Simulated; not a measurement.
## How much do the gradients of SiP2O7 depend on the method?

Cell: a structure deposited in the COD whose atoms were relaxed with PBE, the cell held.

```cif
data_SiP2O7
_symmetry_space_group_name_H-M 'P6_3/m'
_symmetry_Int_Tables_number 176
_cell_length_a 4.7158
_cell_length_b 4.7158
_cell_length_c 11.9170
_cell_angle_alpha 90.000
_cell_angle_beta 90.000
_cell_angle_gamma 120.000
loop_
_atom_site_label
_atom_site_type_symbol
_atom_site_symmetry_multiplicity
_atom_site_Wyckoff_symbol
_atom_site_fract_x
_atom_site_fract_y
_atom_site_fract_z
Si Si 2 b 0.0000 0.0000 0.0000
P P 4 f 0.6667 0.3333 0.3808
O7 O 12 i 0.9450 0.2735 0.0868
O13 O 2 d 0.6667 0.3333 0.2500
```

One atom of each set is listed.

First run. Level of theory: DFT, PBE, plane waves and PAW, scalar-relativistic, 420 eV cutoff, Γ-centred 6×6×2 k-points, Fermi–Dirac smearing 0.02 eV.

| site | V_zz (10²¹ V/m²) | η |
| --- | --- | --- |
| Si | 0.23 | 0.00 |
| P | 4.11 | 0.00 |
| O7 | 12.11 | 0.30 |
| O13 | 15.91 | 0.00 |

Second run. The same atoms and settings, except that the functional is LDA.

Task: Given the first result, estimate the second.

Result: 

```tsv
site	V_zz	η	change of V_zz
Si	0.21	0.00	-0.02
P	4.08	0.00	-0.03
O7	11.79	0.30	-0.32
O13	15.56	0.00	-0.35
```

The largest change of V_zz is on O13, from 15.91 to 15.56. In per cent, |V_zz| changes by -1 on P, -3 to -2 on O (all sites that start above 0.5).

The database positions were far from equilibrium, so the relaxed structure may not be the compound's real one.
For the first run: At this cell the PBE pressure is 5 GPa (principal stresses up to 8 GPa in size), so with PBE the cell would grow if it were relaxed.
For the second run: At this cell the principal stresses reach 6 GPa in size with LDA, which can matter for small gradients. The largest force is 0.5 eV/Å, so the atoms aren't at the calculated equilibrium and relaxing them would move these values.

Time and hardware: of two timed runs behind this (inputs of 20 atoms), the shorter took 11 s of wall time and the longer 50 s, on 4 threads of Intel Xeon Platinum 8259CL (Skylake/Cascade Lake). Launch command: `dft run input.yaml --threads 4 --pin off --max-ram 8192MiB --backend cpu --events-out ev --progress --plain --runs-dir out`. The hosts were shared, so the times are rough. The program was a development build.
